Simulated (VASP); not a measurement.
Here is a VASP 6.6.1 calculation.

The input run.py:

```python
from ase.calculators.vasp import Vasp
from ase.dft.bandgap import bandgap
from ase.io import read

atoms = read('POSCAR')
atoms.set_initial_magnetic_moments([1.0, 0.0])
calc = Vasp(
    directory='calc',
    xc='pbe',
    pp='PBE',
    setups='recommended',
    prec='Accurate',
    encut=520,
    ediff=1e-06,
    ismear=0,
    sigma=0.1,
    lreal=False,
    lasph=True,
    nelm=100,
    algo='Normal',
    isif=2,
    lwave=False,
    lcharg=True,
    ispin=2,
    lorbit=11,
    lmaxmix=4,
    lelf=True,
    lvhar=True,
    kpts=[12, 12, 12],
    gamma=True,
)
atoms.calc = calc

print('energy (eV):', atoms.get_potential_energy())
print('free energy (eV):', atoms.get_potential_energy(force_consistent=True))
print('forces (eV/A):')
print(atoms.get_forces())
print('stress (eV/A^3, Voigt):', atoms.get_stress())
print('Fermi level (eV):', calc.get_fermi_level())
print('moment (muB):', atoms.get_magnetic_moment())
print('site moments (muB):', atoms.get_magnetic_moments())
gap, top, bottom = bandgap(calc)
print('band gap (eV):', gap, 'from (spin, k, band)', top, 'to', bottom)
```

Contents of POSCAR:

```
NiH
1.0
    0.0000000000      1.8386712457      1.8386712457
    1.8386712457      0.0000000000      1.8386712457
    1.8386712457      1.8386712457      0.0000000000
Ni H
1 1
Direct
    0.0000000000      0.0000000000      0.0000000000
    0.5000000000      0.5000000000      0.5000000000
```

Potentials or basis: VASP PAW PBE potentials, release 64 (Ni, H).

Launch:

```sh
$ python run.py
```

(1) Estimate the pressure.

(2) What does it give for the band gap on the k mesh?

(3) What does it give for the net moment?

Results:

(1) 7.9 GPa.

(2) none (metal or under the smearing width).

(3) 0.00 μB per cell.

Cost: the PBE single point behind this (2 atoms in its input) took 28 s of wall time on one MPI rank of Intel Xeon Platinum 8488C (Sapphire Rapids). The host was shared with other jobs, which can slow a run.
